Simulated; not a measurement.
## BaS: stiffness from a series of strains

```xyz
2
Lattice="0.0000 3.1938 3.1938 3.1938 0.0000 3.1938 3.1938 3.1938 0.0000" Properties=species:S:1:pos:R:3 pbc="T T T"
Ba    0.0000    0.0000    0.0000
S     3.1938    3.1938    3.1938
```

Atom numbers follow the list: Ba1, S2.

The cell is COD entry 9008600, as deposited and not checked against the literature; nothing was relaxed.

Spin–orbit coupling is left out, though it moves levels of the heavy atoms by tenths of an eV or more.

Level of theory: DFT, PBE, all-electron LAPW, scalar-relativistic.

Sampling and basis: a Γ-centred 8×8×8 k mesh, Fermi–Dirac smearing of 0.02 eV, basis error target 0.25 meV/atom, no spin polarisation.

The strain is applied along the Cartesian axes of the cell as listed (the other components stay zero). Fractional coordinates are held (clamped ions).

σ is the change of stress from the unstrained cell, whose pressure is 0.83 GPa (positive in compression); in σ tension is positive, so slopes are stress–strain coefficients at that pressure.

Only quantities that a quadratic follows smoothly over the whole series are listed; rougher ones are left out.

```csv
εxx = εyy,σzz (GPa),σxx (GPa)
-0.0300,-1.18,-4.34
-0.0100,-0.38,-1.26
0.0000,0.00,0.00
0.0100,0.37,1.10
0.0200,0.73,2.05
0.0300,1.07,2.88
```

Q: Fit the series and read off the stiffness at zero strain.

A: Least-squares fits y = p0 + p1 x + p2 x² to the rows give σzz (GPa): p1 = 37.5, p2 = -62; σxx (GPa): p1 = 120, p2 = -810. So 2 C12 = 38 GPa and C11 + C12 = 120 GPa.

Q: One run, at εxx = εyy = -0.0200, is withheld. Predict its row.

A: The fits give -0.77, -2.73; the run gave -0.78, -2.70.

Cost: 7 timed runs behind this (inputs of 2 atoms) needed 6.3 to 20 s of wall time each (median 12 s), on one thread of Arm Neoverse V1 or Intel Xeon Platinum 8488C (Sapphire Rapids), where recorded. Launch command of the longest: `dft run input.yaml --threads 1 --pin off --max-ram 3072MiB --backend cpu --events-out ev --progress --plain --runs-dir out`. Some hosts were shared with other jobs. The program was a development build.
